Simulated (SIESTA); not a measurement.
GaP:

```
Ga P
1.0
     3.84172    0.00000    0.00000
    -1.92086    3.32703    0.00000
     0.00000    0.00000    6.33293
Ga P
2 2
Direct
  0.33333 0.66667 0.00005
  0.66667 0.33333 0.50005
  0.33333 0.66667 0.37395
  0.66667 0.33333 0.87395
```

Measurements of this composition are mostly on another form, of space group No. 216.

Base run:

| Quantity | Value |
| --- | --- |
| Program | SIESTA 5.4.2 |
| Functional | vdW-DF-cx |
| Potentials or basis | PseudoDojo 0.4 standard (PBE files) |
| Basis | DZP (energy shift 0.003 Ry; two zetas on semicore shells) |
| Grid cutoff | 800 Ry |
| Energy shift | 0.003 Ry |
| k mesh | 8 × 8 × 4 |
| Occupations | fermi-dirac, width 0.05 eV |
| Spin | no spin polarisation |

Its results: band gap on the k mesh 1.31 eV, direct; pressure 1.5 GPa.

Q: The run is repeated on the same cell with these changes: functional from vdW-DF-cx to LDA; potentials or basis from PseudoDojo 0.4 standard (PBE files) to PseudoDojo 0.4 standard (LDA files). What comes out?

A: Band gap on the k mesh 1.20 eV, direct; pressure -2.2 GPa.

Caveats: the basis of atomic orbitals isn't converged, which shifts pressures, moduli and gaps; the potentials were made for another functional, which shifts forces and pressure (some runs).

Wall times with 4 atoms in the input: LDA band structure, 2.3 min on one thread of Arm Neoverse V1; vdW-DF-cx band structure, 2.9 min on one thread of Intel Xeon Platinum 8488C (Sapphire Rapids). Launch command of the longer: `siesta GaP.fdf > GaP.out 2>&1`. Each time covers all that its run computed. The hosts were shared, so the times are rough.
